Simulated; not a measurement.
**C₄H₆: one species, many methods**

Aim: compute C₄H₆ with functionals from several rungs and with coupled cluster. The yardstick is the atomisation energy at the CCSD(T) limit.

Computed with an electronic-structure code, Gaussian basis. Level: functionals in def2-TZVPP, the program's frozen cores in correlated methods.

Levels to be run: LDA (SPW92), PBE-D4, revPBE-D4, BLYP-D4, r2SCAN-D4, B97M-V, PBE0-D4, B3LYP-D4, r2SCANh-D4, r2SCAN0-D4, HSE06-D4, BHLYP-D4, CAM-B3LYP-D4, LC-ωPBE, ωB97X-V, ωB97M-V, B2PLYP, PBE-QIDH; CCSD(T)/def2-SVP; CCSD(T)/def2-TZVPP; MP2/def2-QZVPP; extrapolation to the limit; RPA on PBE.

### Step 1. The geometry

An earlier PBE0-D4 in a triple-zeta def2 set relaxation fixed the geometry.

SMILES `C1=CCC1`, 10 atoms, charge 0, spin multiplicity 1.

Atoms are counted from 1 here; the program's logs count them from 0.

Bond lengths: C1–C2 1.334 Å, C1–C4 1.508 Å, C1–H5 1.084 Å, C2–C3 1.508 Å, C2–H6 1.084 Å, C3–C4 1.558 Å, C3–H7 1.093 Å, C3–H8 1.093 Å, C4–H9 1.093 Å, C4–H10 1.093 Å. Angles: C2–C1–C4 94.3°, C2–C1–H5 133.5°, C4–C1–H5 132.2°, C1–C2–C3 94.3°, C1–C2–H6 133.5°, C3–C2–H6 132.2°, C2–C3–C4 85.7°, C2–C3–H7 115.8°, C2–C3–H8 115.8°, C4–C3–H7 114.8°, C4–C3–H8 114.8°, H7–C3–H8 108.6°, C1–C4–C3 85.7°, C1–C4–H9 115.8°, C1–C4–H10 115.8°, C3–C4–H9 114.8°, C3–C4–H10 114.8°, H9–C4–H10 108.6°.

Coordinates:

```
C    -0.3300    1.0105   -0.3864
C    -1.0950    0.1218    0.2496
C     0.0157   -0.8842    0.4151
C     0.9093    0.1540   -0.3279
H    -0.5164    1.9948   -0.8009
H    -2.1375    0.1115    0.5470
H    -0.1188   -1.8334   -0.1107
H     0.3175   -1.0959    1.4446
H     1.7373    0.5536    0.2640
H     1.3010   -0.1840   -1.2913
```

### Step 2. LDA

This LDA is Slater exchange with PW92 correlation.

File in.yaml:

```yaml
crystal:
  periodic: [false, false, false]
  atoms:
    - {symbol: C, position_ang: [-0.330037, 1.010528, -0.386404]}
    - {symbol: C, position_ang: [-1.095009, 0.121820, 0.249616]}
    - {symbol: C, position_ang: [0.015679, -0.884187, 0.415117]}
    - {symbol: C, position_ang: [0.909309, 0.153990, -0.327944]}
    - {symbol: H, position_ang: [-0.516356, 1.994780, -0.800874]}
    - {symbol: H, position_ang: [-2.137469, 0.111452, 0.546974]}
    - {symbol: H, position_ang: [-0.118829, -1.833445, -0.110703]}
    - {symbol: H, position_ang: [0.317491, -1.095877, 1.444568]}
    - {symbol: H, position_ang: [1.737346, 0.553590, 0.263957]}
    - {symbol: H, position_ang: [1.300973, -0.183951, -1.291307]}
basis:
  gaussian: {orbitals: def2-TZVPP}
hamiltonian: {xc: lda}
output: {orbitals: {seedname: orbitals}}
```

Further steps of the session: PBE-D4 (GGA); revPBE-D4 (GGA); BLYP-D4 (GGA); r2SCAN-D4 (meta-GGA); B97M-V (meta-GGA); PBE0-D4 (hybrid); B3LYP-D4 (hybrid); r2SCANh-D4 (hybrid); r2SCAN0-D4 (hybrid); HSE06-D4 (hybrid); BHLYP-D4 (hybrid); CAM-B3LYP-D4 (range-separated); LC-ωPBE-D4 (range-separated); ωB97X-V (range-separated); ωB97M-V (range-separated); B2PLYP (double hybrid); PBE-QIDH (double hybrid); CCSD(T) in def2-SVP; CCSD(T) in def2-TZVPP; MP2 in def2-QZVPP; RPA on PBE orbitals.

**Question.** What will the summary of the whole plan be? Wanted: atomisation energy, CCSD(T)/CBS; farthest beyond LDA; mean size of error, GGA; mean size of error, meta-GGA; mean size of error, hybrid; mean size of error, range-separated; mean size of error, double hybrid; gap, smallest and largest; T1 diagnostic.

**Answer**, as computed:

```
                               quantity                                                                                       value
        atomisation energy, CCSD(T)/CBS                                                                               4179.7 kJ/mol
 functionals within 20.9 kJ/mol (0.5 %)  BLYP-D4, r2SCAN-D4, B97M-V, B3LYP-D4, r2SCANh-D4, CAM-B3LYP-D4, ωB97X-V, ωB97M-V, PBE-QIDH
                    farthest beyond LDA                                                                      PBE-D4 (+123.1 kJ/mol)
                mean size of error, GGA                                                                                 51.3 kJ/mol
           mean size of error, meta-GGA                                                                                 18.1 kJ/mol
             mean size of error, hybrid                                                                                 43.4 kJ/mol
    mean size of error, range-separated                                                                                 17.8 kJ/mol
      mean size of error, double hybrid                                                                                 23.4 kJ/mol
              gap, smallest and largest                                                   5.43 eV (LDA (SPW92)), 12.73 eV (LC-ωPBE)
                          T1 diagnostic                                                                                      0.0100
triples share of the correlation energy                                                                                       4.3 %
```

What this shows: The LDA atomisation energy is off by 611.0 kJ/mol (15 %): it overbinds. PBE-D4 is off by +123.1 kJ/mol. Double hybrids carry the basis error of their MP2 part in triple zeta, and no dispersion term here, so their miss is partly the set-up's. The rungs range-separated, meta-GGA miss on average by less than the doubt on the reference (20.9 kJ/mol), so they tie. The reference freezes the cores and leaves out relativity and excitations past (T), so misses under about 20.9 kJ/mol can't be ranked. Hartree-Fock recovers 75 % of the binding; the rest is correlation. CCSD(T) in def2-SVP is off by -147.5 kJ/mol, which most functionals beat. The gap grows from 5.4 to 12.7 eV across the functionals, mostly with the share of exact exchange. Against the measured enthalpy of formation, CCSD(T)/CBS is off by +17.0 kJ/mol and PBE-D4 by -106.1 kJ/mol. Left out at every level are anharmonicity, which would lower the calculated values a little, and the spin-orbit lowering of the C atoms, which would raise them a little; core-valence correlation, missing in the reference, would lower it.

**Sources of the measured values.**

Active Thermochemical Tables 1.112 reports, for the gas of C4H6 at 298.15 K: enthalpy of formation 156.9 ± 1.6 kJ/mol.

Time and hardware: 23 of the runs behind this (inputs of 10 atoms) took 1.2 s to 1.9 min of wall time each (median 4.6 s), on 2 threads (processor not recorded). Among them: BLYP-D4/def2-TZVPP single point, 2.2 s; LC-wPBE-D4/def2-TZVPP single point, 2.7 s; CAM-B3LYP-D4/def2-TZVPP single point, 2.9 s; r2SCANh-D4/def2-TZVPP single point, 4.6 s; wB97M-V/def2-TZVPP single point, 11 s; PBE0-D4/def2-TZVP vibrational analysis, 1.9 min. This isn't a like-for-like benchmark. The program was a development build.
